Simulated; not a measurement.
HgBr2 (started from an entry of an open crystallographic database), relaxed with r2SCAN+rVV10. Space group Cmc2_1 (No. 36), orthorhombic; a = 4.409 Å, b = 6.858 Å, c = 12.515 Å in the conventional setting, 31.54 Å³ an atom. Around Hg lie 2 Br at 2.50 Å; around Br lie 1 Hg at 2.50 Å.

The axes x, y and z are those of this cell:
```yaml
crystal:
  lattice:
    - [2.20451, -3.42923, 0.00000]
    - [2.20451, 3.42923, 0.00000]
    - [0.00000, 0.00000, 12.51520]
  atoms:
    - { symbol: Hg, position: [0.83807, 0.16193, 0.49600] }
    - { symbol: Hg, position: [0.16193, 0.83807, 0.99600] }
    - { symbol: Br, position: [0.11188, 0.88812, 0.36438] }
    - { symbol: Br, position: [0.88812, 0.11188, 0.86438] }
    - { symbol: Br, position: [0.43593, 0.56407, 0.12762] }
    - { symbol: Br, position: [0.56407, 0.43593, 0.62762] }
```

Unstrained: PBE gives an indirect gap of 2.197 eV, from Γ–Y (0.68 of the way from Γ) to Γ; the least direct gap is 2.255 eV at Γ. With r2SCAN the valence top lies at Γ–Y (0.68 of the way from Γ) and the conduction bottom at Γ, 2.618 eV higher; the smallest vertical gap, at Γ, is 2.661 eV. With HSE06 the valence top lies at Γ–Y (0.68 of the way from Γ) and the conduction bottom at Γ, 3.311 eV higher; the smallest vertical gap, at Γ, is 3.333 eV. Meshes: PBE 8×8×2, r2SCAN 8×8×2, HSE06 4×4×2. Strains are changes of length per length. After each strain the atoms were relaxed again with r2SCAN+rVV10 in this cell and within any symmetry left, so distortions that break it or need a larger cell weren't tested; points keep the names that they have in the unstrained zone. Calculated for a static, non-magnetic cell.

(1) Apply uniaxial -5.29 % along z, other directions held. How far does the gap move, against the unstrained cell?

(2) Estimate what isotropic -3.98 % on every length does to the gap.

(3) Estimate what uniaxial +3.89 % along y, other directions held does to the gap.

(4) Order the strained cells by their HSE06 gap, smallest first.
A. uniaxial +3.89 % along y, other directions held
B. uniaxial -5.29 % along z, other directions held
C. isotropic -3.98 % on every length

Results:

(1) PBE: the gap goes from 2.197 to 1.958 eV (-0.239 eV); the edges go from Γ–Y (0.68) → Γ to Γ–Σ₀ (0.91) → Γ. r2SCAN: the gap goes from 2.618 to 2.378 eV (-0.240 eV); the edges go from Γ–Y (0.68) → Γ to Γ–Σ₀ (0.91) → Γ. HSE06: the gap goes from 3.311 to 3.051 eV (-0.261 eV); the edges go from Γ–Y (0.68) → Γ to Γ–Σ₀ (0.91) → Γ.

(2) PBE: the gap goes from 2.197 to 1.802 eV (-0.396 eV). r2SCAN: the gap goes from 2.618 to 2.236 eV (-0.382 eV). HSE06: the gap goes from 3.311 to 2.872 eV (-0.439 eV).

(3) PBE: the gap goes from 2.197 to 2.235 eV (+0.037 eV). r2SCAN: the gap goes from 2.618 to 2.646 eV (+0.028 eV). HSE06: the gap goes from 3.311 to 3.355 eV (+0.044 eV).

(4) C (2.87 eV), B (3.05 eV), A (3.36 eV).

Spin-orbit coupling is left out; in compounds of Pb, Bi, Tl or Hg it can lower a gap by up to about 1 eV, split its edges or invert the bands.

Where an edge lies off the special points, it is a point of the mesh or the k point where a search put PBE's edge or least direct gap, reused for the other functionals, whose own edges may lie a little apart.

The meshes of the hybrids are coarse, so their gaps aren't converged to the digits shown.

Wall time of the runs with 6 atoms in the input: PBE single point (4 runs), 7.7 to 9.6 s each; r2SCAN single point (4 runs), 16 to 19 s each; HSE06 single point (4 runs), 92 s to 1.8 min each. They ran on 4 threads of Arm Neoverse V1. Launch command: `dft run input.yaml --threads 4 --pin off --max-ram 4608MiB --backend cpu --events-out ev --progress --plain --runs-dir out`. The times give a sense of scale, and aren't a controlled comparison. The hosts were shared, so the times are rough. The program was a development build.
